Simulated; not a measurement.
CSO, space group Cm, a comparison of functionals at one structure

Computed with an electronic-structure code, Python API.

Typed at the interpreter:
```pycon
>>> import csv
>>> import warnings
>>> import dft as az
>>> from ase import Atoms
>>> warnings.simplefilter("ignore", az.DeckWarning)
>>> atoms = Atoms(
...     ["C", "S", "O"],
...     scaled_positions=[
...         (0.580387, 0.580387, 0.248345),
...         (0.311682, 0.311682, 0.998505),
...         (0.783742, 0.783742, 0.436429),
...     ],
...     cell=[
...         (2.600716, -3.627861, 0.0),
...         (2.600716, 3.627861, 0.0),
...         (-0.93099, 0.0, 4.141623),
...     ],
...     pbc=True,
... )
>>> cell = az.Crystal.from_ase(atoms)
>>> base = cell.calculation()
>>> base = base.kpoints(6, center="gamma").occupations("Fixed")
>>> base = base.stress()
>>> base = base.band_table()
>>> rows = []
>>> for value in ["pbesol", "r2scan", "blyp"]:
...     rep = base.functional(value).run().report
...     rows.append((value, rep["free_energy_ev"] / len(rep["lattice"]["sites"]), rep["n_iterations"], sum(rep["stress_gpa"][i][i] for i in range(3)) / 3, rep["gap_by_band_count_ev"], rep["n_kpoints"]))
...
>>> with open("xc.csv", "w", newline="") as handle:
...     writer = csv.writer(handle)
...     writer.writerow(["functional", "F/atom (eV)", "iterations", "P (GPa)", "gap by band count (eV)", "k-points"])
...     writer.writerows([round(v, 5) if isinstance(v, float) else v for v in row] for row in rows)
...
75
>>> print(open("xc.csv").read())
functional,F/atom (eV),iterations,P (GPa),gap by band count (eV),k-points
pbesol,-563.7571,7,-0.6155,4.90411,68
r2scan,-575.01407,7,-1.6617,5.36437,68
blyp,-575.70049,7,0.63537,4.86137,68
```

From lowest to highest: r2SCAN (-1.7 GPa), PBEsol (-0.6 GPa) and BLYP (0.6 GPa). At a fixed cell a lower pressure usually means a smaller equilibrium volume, so r2SCAN prefers the smallest cell and BLYP the largest. Gaps by band count in the reports: PBEsol 4.90 eV, r2SCAN 5.36 eV and BLYP 4.86 eV (Kohn-Sham values on this mesh, as a rule under measured gaps).

Caveats:
- Semilocal gaps usually lie well under measured ones.
- Pressure is positive in compression.
- The structure comes from a database of computed cells and needn't be a stable or known phase.
- Levels are Kohn-Sham eigenvalues on this mesh.
- Total energies of different functionals can't be compared; pressures, moments and gaps at this one structure can.
- Finished in 29 s on 1 thread of Arm Neoverse V2, on a shared host, peak memory 0.63 GiB.
